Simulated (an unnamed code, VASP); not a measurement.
# TiAl31O48 (Ti_Al): VASP beside the unnamed code

Wanted: the spread between two codes on one cell, functional and k mesh. The cell is taken from a series of runs on this material, whose earlier steps may have relaxed, scaled, displaced or heated it; both programs get it as it stands.

Calculated with the unnamed code; plane waves, with VASP 6.6.1 beside it; HSE06.

### 1. Starting point

The cell holds 80 atoms: 31 Al, 1 Ti and 48 O. Its edges and angles: a = 10.278 Å, b = 10.278 Å, c = 10.278 Å, α = 55.3°, β = 55.3°, γ = 55.3°. It derives from Al2O3 (Al2O3 (R-3c)). Nearest the centre at fractional (0.426, 0.426, 0.426): Ti32 at 0.04 Å, O44 at 1.88 Å, O61 at 1.88 Å, O46 at 1.89 Å, O42 at 2.00 Å, O45 at 2.00 Å, O59 at 2.00 Å, Al1 at 2.70 Å. The cell carries charge +1.

As a file:

```
Al Ti O
1.0
     4.77331    2.75587    8.67525
    -4.77331    2.75587    8.67525
     0.00000   -5.51174    8.67525
Al Ti O
31 1 48
Direct
  0.32232 0.32254 0.32162
  0.07417 0.07438 0.07347
  0.17622 0.17644 0.17552
  0.32538 0.32123 0.82909
  0.42702 0.42680 0.92532
  0.07379 0.07502 0.57366
  0.17472 0.17513 0.67702
  0.32102 0.83001 0.32468
  0.42659 0.92623 0.42632
  0.07481 0.57458 0.07308
  0.17492 0.67793 0.17402
  0.32418 0.82410 0.82355
  0.42495 0.92660 0.92664
  0.06664 0.57786 0.57544
  0.17376 0.67925 0.67770
  0.82979 0.32559 0.32032
  0.92602 0.42723 0.42589
  0.57436 0.07400 0.07410
  0.67772 0.17493 0.17422
  0.82425 0.32439 0.82319
  0.92734 0.42517 0.92569
  0.57614 0.06685 0.57695
  0.67840 0.17397 0.67833
  0.82389 0.82446 0.32348
  0.92639 0.92755 0.42425
  0.57765 0.57635 0.06593
  0.67904 0.67861 0.17306
  0.82421 0.82442 0.82351
  0.92640 0.92662 0.92570
  0.57418 0.57439 0.57348
  0.67547 0.67568 0.67476
  0.42773 0.42794 0.42702
  0.22179 0.02905 0.37475
  0.47237 0.12526 0.27721
  0.02884 0.37566 0.22108
  0.37545 0.22200 0.02814
  0.12504 0.27812 0.47167
  0.27791 0.47259 0.12434
  0.22248 0.02831 0.87470
  0.47302 0.12541 0.77627
  0.02943 0.37540 0.72076
  0.37711 0.21830 0.52733
  0.12570 0.27829 0.97178
  0.27705 0.47032 0.62841
  0.21809 0.52825 0.37641
  0.47011 0.62933 0.27635
  0.02811 0.87561 0.22178
  0.37520 0.72167 0.02873
  0.12519 0.77719 0.47232
  0.27808 0.97269 0.12499
  0.22266 0.52823 0.87425
  0.47214 0.62507 0.77748
  0.02718 0.87674 0.72140
  0.37434 0.72152 0.52794
  0.12543 0.77854 0.97129
  0.27811 0.97205 0.62479
  0.72147 0.02964 0.37449
  0.97248 0.12591 0.27738
  0.52803 0.37733 0.21738
  0.87540 0.22269 0.02740
  0.62911 0.27726 0.46941
  0.77697 0.47324 0.12449
  0.72210 0.02739 0.87583
  0.97199 0.12564 0.77763
  0.52865 0.37455 0.72060
  0.87495 0.22287 0.52732
  0.62549 0.27832 0.97113
  0.77819 0.47235 0.62415
  0.72131 0.52886 0.37364
  0.97184 0.62570 0.27740
  0.52802 0.87517 0.22195
  0.87653 0.72231 0.02648
  0.62486 0.77840 0.47143
  0.77833 0.97220 0.12473
  0.72389 0.52832 0.87211
  0.97228 0.62539 0.77724
  0.52811 0.87303 0.72319
  0.87282 0.72410 0.52740
  0.62518 0.77816 0.97157
  0.77794 0.97249 0.62448
```

### 2. The unnamed code: single point, HSE06

The unnamed code runs on its PAW soft_1 files.

A single point takes one fixed geometry, so differences don't come from the geometry; what else differs is listed under the comparison.

The input, input.yaml:

```yaml
crystal:
  checkpoint: "../qp1.hrelax.run"
  host: checkpoint
total_charge: 1
basis:
  ecutwfc: 420
  xc_grid: 2
hamiltonian:
  xc: hse06
  pseudopotentials: { kind: paw, paw: { folder: soft_1 } }
kpoints:
  mp_grid: { grid: [1, 1, 1], shift: [0.25, 0.25, 0.25] }
scf:
  occupations: { method: fermi_dirac, width: 0.01 }
  max_iter: 80
output:
  forces: true
  charged_corrections:
    epsilon: [3.29, 3.29, 3.26]
    static_epsilon: [9.66, 9.66, 11.75]
    defect_position: [0.426023, 0.426023, 0.426023]
  eigenvalues: true
  eigenstates: { localisation: true }
  populations: true
checkpoint:
  read: "../qp1.hrelax.run"
  write: "../qp1.hybq.run"
  compress: false
  write_wavefunctions: false
  write_every: 100000
```

On the command line:

```sh
$ dft run input.yaml --threads 8 --pin off --max-ram 18841MiB --backend cpu --events-out ev --progress --plain --runs-dir out
```

Numbers of over 12 decimals in the logs are rounded to 6 here.

Log:

```text
Warning: kpoints.mp_grid.shift: disabling space-group detection — at a shift other than 0 and half a step a hybrid functional's run that is held to the crystal's symmetry can end above its lowest state, and by default nothing tells of it, so the full k-mesh is solved, and no spatial operation symmetrises the density, except that the density of a phonon batch's undisplaced supercell is averaged over the supercell's ow [...]
Warning: checkpoint.read: where the exact-exchange loop starts from the saved orbitals it accepts no state on its first cycle, because this run fills its levels by another recipe than the state's run did (scf.occupations, or the total moment that magnetization.spin_locking.lock_magnetization: hard holds), or the state does not say by which it was filled: a small first step does not show that the loop stands at its own fixed point
crystal.checkpoint: the structure is that of <dir>, a `relax` run, at its step 3: its result, under hse06 at a charge of 1 e; 80 atoms read, 0 with a starting moment; crystal.structure_sha256 for this input is
exact exchange: scf.exx.singularity resolves to wigner_seitz, which cuts the screened interaction at the faces of the exchange supercell's Wigner-Seitz cell, so that each pair interacts once, at the shortest of its separations (the periodic images that this leaves out come, for a point-like exchange hole, to about 0.017 eV on a filled level). The cut falls within the interaction's reach, and what an exchange supercel [...]
Engine: dft, aarch64-unknown-linux-gnu
Pseudopotentials: kind: paw
Pseudopotential: Al, paw, valence charge 3, recommended cutoff 420 eV (normal), soft_1/Al.paw
Pseudopotential: Ti, paw, valence charge 12, recommended cutoff 420 eV (normal), soft_1/Ti.paw
Pseudopotential: O, paw, valence charge 6, recommended cutoff 420 eV (normal), soft_1/O.paw
Functional definition: HSE06
  parameter a = 0.25
  parameter omega = 0.11/bohr
  exchange = pbe_x - a*pbe_x_sr(omega) + a*exact_x_sr(omega)
  correlation = pbe_c
Crystal: 80 atoms, lattice volume = 684.717 Å³
Basis set: ecut = 420 eV, 13355 PW (Γ), exchange–correlation on 144×144×144 points (8 copies of the dense FFT grid, shifted against one another)
Bands: 276, of which v1, the nominal top of the filled ones, is band 196 counted from 1 (195 counted from 0)
Symmetry: 1 space group operations
k-points: 1
Non-local potential: Al, projectors of the file, l = 0: 2, l = 1: 2, l = 2: 1
Non-local potential: Ti, projectors of the file, l = 0: 3, l = 1: 2, l = 2: 3, l = 3: 1
Non-local potential: O, projectors of the file, l = 0: 2, l = 1: 2, l = 2: 1
PAW form: soft (Blöchl's): semilocal exchange-correlation on the pseudo side does not see the compensation charge
PAW frozen core: Al, regenerated for the run's functional, and the local potential with it (the file was generated under x = pbe(κ = 0.804, μ = 0.219515), c = pbe(β = 0.066725))
PAW frozen core: Ti, regenerated for the run's functional, and the local potential with it (the file was generated under x = pbe(κ = 0.804, μ = 0.219515), c = pbe(β = 0.066725))
PAW frozen core: O, regenerated for the run's functional, and the local potential with it (the file was generated under x = pbe(κ = 0.804, μ = 0.219515), c = pbe(β = 0.066725))
PAW one-centre angular grid: Al, 110 points (default); XC on 64 Gauss nodes
PAW one-centre angular grid: Ti, 590 points (default); XC on 64 Gauss nodes
PAW one-centre angular grid: O, 110 points (default); XC on 96 Gauss nodes
Initial density: read from a saved state, or passed on in memory by an earlier SCF of this step, an earlier step, the calling program or the single point that the run made first
[...]
atom  14  Al     0.00032352     0.00571929    -0.00063744
  atom  15  O      0.01995651     0.00021129    -0.00161599
  atom  16  O      0.01202113     0.01239463    -0.00036768
  atom  17  O     -0.01453937    -0.02478631    -0.00355661
  atom  18  O     -0.00313330     0.01844876     0.00129374
  atom  19  O      0.01127217    -0.01899251    -0.00127117
  atom  20  O     -0.03460250    -0.00201622     0.00070297
  atom  21  Al     0.01219601    -0.00491285    -0.00101465
  atom  22  Al     0.00257541    -0.00029333    -0.01148394
  atom  23  Al    -0.00693844    -0.00040390     0.00127588
  atom  24  Al     0.00450613    -0.00317582    -0.00093536
  atom  25  O      0.01756786    -0.00655101     0.00144533
  atom  26  O      0.01571238     0.03118212     0.00048841
  atom  27  O     -0.00998972    -0.01731014    -0.00166416
  atom  28  O     -0.01423580     0.02502803    -0.00370031
  atom  29  O      0.00476724    -0.01678309    -0.00040662
  atom  30  O     -0.02206404    -0.00036384    -0.00128153
  atom  31  Al     0.00039992    -0.00129978     0.00920720
  atom  32  Al     0.00245390     0.00119468    -0.00435765
  atom  33  Al     0.01390722     0.00384429     0.01822231
  atom  34  Al     0.00654791     0.00127064    -0.01598586
  atom  35  O      0.02383050    -0.00584888     0.00470314
  atom  36  O      0.01104283     0.01799194    -0.00089873
  atom  37  O     -0.00935159    -0.01904127     0.00186270
[...]
atom  73  Al    -0.00001992     0.00020599    -0.00725487
  atom  74  Al     0.00008574    -0.00000062    -0.00393580
  atom  75  O      0.02425794     0.00386093    -0.00416834
  atom  76  O      0.00674012     0.01624351     0.00158258
  atom  77  O     -0.00875523    -0.02317734    -0.00419687
  atom  78  O     -0.01575457     0.01925438    -0.00425990
  atom  79  O      0.01088548    -0.01423148     0.00145912
  atom  80  O     -0.01762885    -0.00227274     0.00160681
  max |Σ_I F_I| component: 3.99e-5 eV/Å
--- Charged-cell corrections in eV (Makov–Payne, q = +1.000 e, ε = [3.290, 3.290, 3.260] of the electrons, [9.660, 9.660, 11.750] with the ions) ---
  F (periodic)     = -46539.185109  (uncorrected; the corrections below are reported, never added to it)
  E_corr1          = +0.717906  (monopole, q²α_M/2ε̄L, of the cell on which ε is isotropic)
  F Makov-Payne    = n/a  (the rows are of the electrons' constant alone; dft place-levels tells what screens the charge)
  no potential alignment in this run, which stands beside a crystal: run the host's input off dft write-host-input, and read the two finished runs by dft place-levels (neither reads a slab, a wire or a sheet, whose cell leaves a vacuum)
--- Band table (eV) ---
  k-point 0: bands = [... 192 lower, 6.2388, 6.2656, 6.4424, 6.4568, 11.7633, 11.7683, 11.8221, 14.3766, ... 76 higher]
--- Löwdin populations: 80 sites ---
  site symbol       q [e]
     0     Al      1.6801
     1     Ti     10.3029
     2     Al      1.6618
     3     Al      1.6641
     4      O      6.8190
     5      O      6.8195
     6      O      6.8190
     7      O      6.8190
     8      O      6.8195
     9      O      6.8195
    10     Al      1.6755
    11     Al      1.6610
    12     Al      1.6615
    13     Al      1.6670
    14      O      6.8186
    15      O      6.8210
    16      O      6.8193
    17      O      6.7910
    18      O      6.8188
    19      O      6.7371
    20     Al      1.6755
    21     Al      1.6610
    22     Al      1.6615
    23     Al      1.6670
[...]
72     Al      1.6712
    73     Al      1.6628
    74      O      6.8224
    75      O      6.8170
    76      O      6.8224
    77      O      6.8224
    78      O      6.8169
    79      O      6.8169
  spilling = 0.007743 (of n_electrons = 392.000000)
```

Wall time 2.7 min (8 threads of Arm Neoverse V1, shared host); peak memory 2.5 GiB.

### 3. VASP: single point, HSE06

The same cell, functional, mesh and smearing now go to VASP, with its own data sets.

Lines of VASP's logs that name or quote its potential files are left out.

The run reads the wave functions of an earlier VASP run, which isn't shown here.

The input, INCAR:

```
SYSTEM = TiAl31O48
PREC = Accurate
ENCUT = 520
EDIFF = 1E-06
NELM = 100
ISMEAR = -1
SIGMA = 0.01
LREAL = Auto
ALGO = Normal
LHFCALC = .TRUE.
AEXX = 0.25
GGA = PE
HFSCREEN = 0.208
LASPH = .TRUE.
NELECT = 392
NBANDS = 252
PRECFOCK = Fast
LORBIT = 11
LWAVE = .FALSE.
LCHARG = .FALSE.
ISIF = 2
ISYM = 0
```

The input, POSCAR:

```
TiAl31O48
1.0
    4.7733053271      2.7558691155      8.6752450701
   -4.7733053271      2.7558691155      8.6752450701
    0.0000000000     -5.5117382311      8.6752450701
Al Ti O
31 1 48
Direct
    0.3223231983      0.3225363877      0.3216244209
    0.0741715526      0.0743825240      0.0734715925
    0.1762242583      0.1764367117      0.1755220825
    0.3253840512      0.3212340681      0.8290887958
    0.4270205583      0.4268026589      0.9253181485
    0.0737882012      0.0750156849      0.5736640355
    0.1747213652      0.1751272681      0.6770165698
    0.3210211611      0.8300068955      0.3246813900
    0.4265917075      0.9262296269      0.4263197342
    0.0748058885      0.5745782505      0.0730836289
    0.1749203122      0.6779276125      0.1740195794
    0.3241792344      0.8241005499      0.8235507899
    0.4249536012      0.9266041703      0.9266392962
    0.0666412797      0.5778584353      0.5754409697
    0.1737642129      0.6792482340      0.6776967486
    0.8297941828      0.3255941740      0.3203220491
    0.9260200292      0.4272322602      0.4258882744
    0.5743645127      0.0739991577      0.0741028876
    0.6777162525      0.1749341535      0.1742157277
    0.8242542479      0.3243893677      0.8231872885
    0.9273423731      0.4251652976      0.9256892049
    0.5761400580      0.0668519542      0.5769478949
    0.6784041542      0.1739720980      0.6783336817
    0.8238925759      0.8244636452      0.3234760656
    0.9263911503      0.9275528395      0.4242534780
    0.5776512303      0.5763549951      0.0659324243
    0.6790350713      0.6786105936      0.1730621305
    0.8242101278      0.8244184684      0.8235064218
    0.9264035000      0.9266152443      0.9257032297
    0.5741815127      0.5743900214      0.5734792612
    0.6754652679      0.6756765954      0.6747600420
    0.4277297069      0.4279399772      0.4270212214
    0.2217887947      0.0290541224      0.3747457923
    0.4723749830      0.1252555750      0.2772078784
    0.0288427027      0.3756617041      0.2210837694
    0.3754495712      0.2219976681      0.0281374502
    0.1250420221      0.2781208641      0.4716740879
    0.2779116147      0.4725869518      0.1243409593
    0.2224832348      0.0283148406      0.8746975263
    0.4730246753      0.1254055476      0.7762719954
    0.0294309676      0.3754044524      0.7207605346
    0.3771093101      0.2183018074      0.5273341356
    0.1256977989      0.2782917879      0.9717769159
    0.2770495472      0.4703227852      0.6284091675
    0.2180896114      0.5282479746      0.3764074729
    0.4701092375      0.6293269077      0.2763491153
    0.0281070707      0.8756076620      0.2217827074
    0.3751959135      0.7216742646      0.0287272841
    0.1251945647      0.7771888319      0.4723214134
    0.2780799526      0.9726923115      0.1249946619
    0.2226590259      0.5282338391      0.8742505562
    0.4721375057      0.6250665517      0.7774803926
    0.0271799265      0.8767396732      0.7213987490
    0.3743390719      0.7215163543      0.5279428700
    0.1254267803      0.7785384562      0.9712863908
    0.2781078929      0.9720464325      0.6247915029
    0.7214650793      0.0296449401      0.3744911367
    0.9724808983      0.1259090653      0.2773781435
    0.5280348541      0.3773265805      0.2173841910
    0.8753989127      0.2226935869      0.0274033369
    0.6291131027      0.2772612461      0.4694069469
    0.7769742585      0.4732351235      0.1244937919
    0.7221002082      0.0273938019      0.8758267583
    0.9719892030      0.1256372081      0.7776258205
    0.5286480120      0.3745479210      0.7206007455
    0.8749545668      0.2228694212      0.5273189686
    0.6254937507      0.2783192347      0.9711329162
    0.7781857657      0.4723467282      0.6241510774
    0.7213060068      0.5288575111      0.3736350342
    0.9718366647      0.6257039988      0.2774046002
    0.5280221660      0.8751664487      0.2219530795
    0.8765264510      0.7223113849      0.0264794120
    0.6248566790      0.7783966637      0.4714304362
    0.7783288551      0.9722004799      0.1247252244
    0.7238944264      0.5283163835      0.8721101117
    0.9722772589      0.6253911839      0.7772393262
    0.5281056744      0.8730266911      0.7231877958
    0.8728163089      0.7241017690      0.5274040553
    0.6251808534      0.7781551538      0.9715712393
    0.7779429286      0.9724861964      0.6244793156
```

The input, KPOINTS:

```
Automatic mesh
0
Gamma
1 1 1
0.25 0.25 0.25
```

Potentials, in the order of the species: Al, Ti_sv and O (PBE family, release 64).

On the command line:

```sh
$ export OMP_NUM_THREADS=3
$ mpirun -np 1 vasp_std
```

Log:

```text
[banner, memory and clock lines left out]
running    1 mpi-ranks, on    1 nodes
[...]
Offloading initialized ...    1 GPUs detected
[...]
LDA part: xc-table for (Slater+PW92), standard interpolation
|                                                                             |
|           W    W    AA    RRRRR   N    N  II  N    N   GGGG   !!!           |
|           W    W   A  A   R    R  NN   N  II  NN   N  G    G  !!!           |
|           W    W  A    A  R    R  N N  N  II  N N  N  G       !!!           |
|           W WW W  AAAAAA  RRRRR   N  N N  II  N  N N  G  GGG   !            |
|           WW  WW  A    A  R   R   N   NN  II  N   NN  G    G                |
|           W    W  A    A  R    R  N    N  II  N    N   GGGG   !!!           |
|                                                                             |
|     Your generating k-point grid is not commensurate with the symmetry      |
|     of the lattice. This can cause slow convergence with respect to         |
|     k-points for HF-type calculations.                                      |
[...]
|      ) and/or shift your grid to Gamma (G) (e.g. required for               |
|        hexagonal, fcc, and fcc-orthorhombic lattices).                      |
|      ) and/or set KBLOWUP = .FALSE.                                         |
|                                                                             |

 found WAVECAR, reading the header
 POSCAR, INCAR and KPOINTS ok, starting setup
[...]
reading WAVECAR
 the WAVECAR file was read successfully
 initial charge from wavefunction
 entering main loop
       N       E                     dE             d eps       ncg     rms          rms(c)
DAV:   1    -0.735844689898E+03   -0.73584E+03   -0.17275E+01   616   0.962E+00    0.372E+01
DAV:   2    -0.735807379651E+03    0.37310E-01   -0.85644E-01   712   0.357E+00    0.281E+01
DAV:   3    -0.735802723239E+03    0.46564E-02   -0.10449E-01   720   0.821E-01    0.188E+01
DAV:   4    -0.735791495910E+03    0.11227E-01   -0.28894E-02   704   0.612E-01    0.113E+01
[...]
DAV:   9    -0.735788102346E+03    0.26364E-04   -0.37794E-05   592   0.189E-02    0.759E-01
DAV:  10    -0.735788096894E+03    0.54516E-05   -0.11538E-05   592   0.968E-03    0.435E-01
DAV:  11    -0.735788096565E+03    0.32880E-06   -0.34439E-06   496   0.489E-03
   1 F= -.73578810E+03 E0= -.73578810E+03  d E =0.000000E+00
```

OUTCAR, selected parts (step 3):

```text
  FREE ENERGIE OF THE ION-ELECTRON SYSTEM (eV)
  ---------------------------------------------------
  free  energy   TOTEN  =      -735.7880965655 eV

  energy  without entropy=     -735.7880965655  energy(sigma->0) =     -735.78809657
```

This run has no spin polarisation, so a moment on Ti, if there is one, isn't seen.

### 4. Comparison

Known differences besides the potentials themselves: exact exchange at q = 0 is treated differently, which shows on coarse meshes; VASP keeps PBE cores, the unnamed code makes them for the functional; the cutoff is 420 eV in the unnamed code and 520 eV in VASP (PREC = Accurate, projectors in real space); VASP takes a coarser grid for exact exchange (PRECFOCK = Fast); VASP's log warns that its k mesh lacks the lattice's symmetry, so the two programs may sample other points. Total energies have different zeros and are not compared.

Both answers:

```csv
quantity,unnamed code,VASP,difference
gap on the k mesh (eV),5.306,5.285,+0.022
```

The largest component of a force difference here is 31 meV/Å. A gap on the mesh is an upper bound, since the band edges may lie between its points. The cell carries a charge of +1 e against a uniform background, so its pressure also hangs on how the neutralising background is counted, and in a defect's cell a gap may be the spacing between its levels.

### 5. Summary of results

- difference in gap on the k mesh (single point, HSE06): 0.022 eV
- r.m.s. force difference (single point, HSE06): 12 meV/Å

What this shows: The r.m.s. force difference is 12 meV/Å (single point, HSE06), at about the 12 meV/Å picked in this series as the mark of a large difference. How closely two codes agree says nothing of how well the functional describes the real material.

[Lines on the potential files, build, host, timing and source positions are cut from VASP's logs without a mark.]

[Logs are printed without paths, hosts, clocks, repeated set-up lines and the standing remarks that a program may print on its own settings, such as how far it seeks lower states.]

[Hosts, paths, dates, database ids (printed as entryN), source tags and the programs' standing remarks are cut or masked in the printed files.]

[VASP runs that did not converge can be left out without a line of their own.]
